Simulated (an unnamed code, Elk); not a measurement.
## Band table of RbCl

```
Rb Cl
1.0
     0.00000    3.27400    3.27400
     3.27400    0.00000    3.27400
     3.27400    3.27400    0.00000
Rb Cl
1 1
Direct
  0.00000 0.00000 0.00000
  0.50000 0.50000 0.50000
```

Atom numbers follow the list: Rb1, Cl2.

The cell is COD entry 8103714, as deposited and not checked against the literature; nothing was relaxed. It differs from other determinations.

Method: DFT, TB-mBJ exchange potential with LDA correlation, all-electron APW+lo, Dirac cores, scalar-relativistic bands (Elk 11.2.3 with local patches).

The runs use a Γ-centred 6×6×6 k mesh, Fermi–Dirac smearing of 0.0272 eV, R·Kmax = 8 on the mean sphere radius, lmax = 10, no spin polarisation; local orbitals for empty d or f shells were added to the species files; the unnamed code's LAPW agrees with Elk's plain run of this crystal within 0.15 eV in the gap (where the two part, Elk's levels and gaps are left out).

Path points, in fractions of the reciprocal vectors: Γ (0.000, 0.000, 0.000), X (0.500, 0.000, 0.500), U (0.625, 0.250, 0.625), K (0.375, 0.375, 0.750), L (0.500, 0.500, 0.500), W (0.500, 0.250, 0.750). Levels in eV from the valence-band top; bands 2 to 12, counted from the lowest band of the run. The gap is 8.05 eV, direct at Γ.

```
# k(1/Å) point b2 b3 b4 b5 b6 b7 b8 b9 b10 b11 b12
0.000 Γ -12.16 -8.04 -8.04 -8.04 0.00 0.00 0.00 8.05 9.82 9.82 9.82
0.192 - -12.17 -8.04 -8.04 -8.02 -0.11 -0.01 -0.01 8.30 9.65 10.06 10.06
0.384 - -12.18 -8.06 -8.06 -8.01 -0.30 -0.03 -0.03 8.84 9.27 10.35 10.73
0.576 - -12.17 -8.08 -8.08 -8.07 -0.35 -0.05 -0.05 8.88 9.45 10.59 11.72
0.768 - -12.15 -8.16 -8.10 -8.10 -0.26 -0.06 -0.06 8.61 10.02 10.80 12.08
0.960 X -12.13 -8.21 -8.11 -8.11 -0.19 -0.06 -0.06 8.52 10.30 10.89 11.63
1.073 - -12.14 -8.21 -8.10 -8.10 -0.19 -0.09 -0.08 8.61 10.40 10.98 11.60
1.186 - -12.15 -8.20 -8.10 -8.09 -0.18 -0.16 -0.11 8.85 10.70 11.24 11.50
1.299 U -12.16 -8.18 -8.08 -8.07 -0.26 -0.17 -0.16 9.24 11.03 11.13 11.48
1.446 - -12.17 -8.17 -8.11 -8.03 -0.31 -0.17 -0.16 9.52 10.64 11.03 11.39
1.593 - -12.17 -8.14 -8.14 -8.02 -0.33 -0.17 -0.16 10.01 10.02 11.01 11.34
1.740 - -12.17 -8.17 -8.11 -8.03 -0.31 -0.17 -0.16 9.52 10.64 11.03 11.39
1.886 K -12.16 -8.18 -8.08 -8.07 -0.26 -0.17 -0.16 9.24 11.03 11.13 11.48
2.090 - -12.19 -8.14 -8.06 -8.02 -0.41 -0.23 -0.13 10.01 10.38 10.89 11.59
2.294 - -12.20 -8.10 -8.04 -8.00 -0.42 -0.24 -0.09 9.78 9.92 10.88 11.10
2.497 - -12.19 -8.07 -8.03 -8.01 -0.29 -0.16 -0.04 9.04 9.75 10.30 10.69
2.701 - -12.17 -8.05 -8.04 -8.03 -0.09 -0.05 -0.01 8.34 9.77 9.94 10.08
2.904 Γ -12.16 -8.04 -8.04 -8.04 0.00 0.00 0.00 8.05 9.82 9.82 9.82
3.070 - -12.17 -8.04 -8.04 -8.03 -0.06 -0.03 -0.03 8.25 9.81 9.93 9.93
3.237 - -12.18 -8.04 -8.04 -8.02 -0.20 -0.09 -0.09 8.80 9.85 10.27 10.27
3.403 - -12.20 -8.04 -8.04 -8.01 -0.37 -0.17 -0.17 9.56 9.99 10.79 10.79
3.569 - -12.21 -8.04 -8.04 -7.99 -0.49 -0.23 -0.23 10.22 10.25 11.40 11.40
3.735 L -12.22 -8.04 -8.04 -7.99 -0.54 -0.26 -0.26 10.37 10.51 11.73 11.73
3.905 - -12.21 -8.06 -8.05 -8.00 -0.50 -0.25 -0.24 10.33 10.41 11.64 11.74
4.074 - -12.19 -8.10 -8.09 -8.02 -0.41 -0.22 -0.20 10.18 10.19 11.33 11.68
4.244 - -12.17 -8.14 -8.14 -8.02 -0.33 -0.17 -0.16 10.01 10.02 11.01 11.34
4.414 W -12.16 -8.16 -8.16 -8.02 -0.31 -0.14 -0.14 9.95 9.95 10.88 11.19
4.574 - -12.15 -8.18 -8.13 -8.04 -0.25 -0.17 -0.11 9.18 10.73 10.90 11.33
4.734 - -12.14 -8.20 -8.11 -8.09 -0.18 -0.13 -0.08 8.69 10.47 11.09 11.56
4.893 X -12.13 -8.21 -8.11 -8.11 -0.19 -0.06 -0.06 8.52 10.30 10.89 11.63
```

Wall time of the runs with 2 atoms in the input: unnamed code, 13 s on one thread of Intel Xeon Platinum 8259CL (Skylake/Cascade Lake). The times give a sense of scale. The hosts were shared, so the times are rough. The unnamed code was a development build.
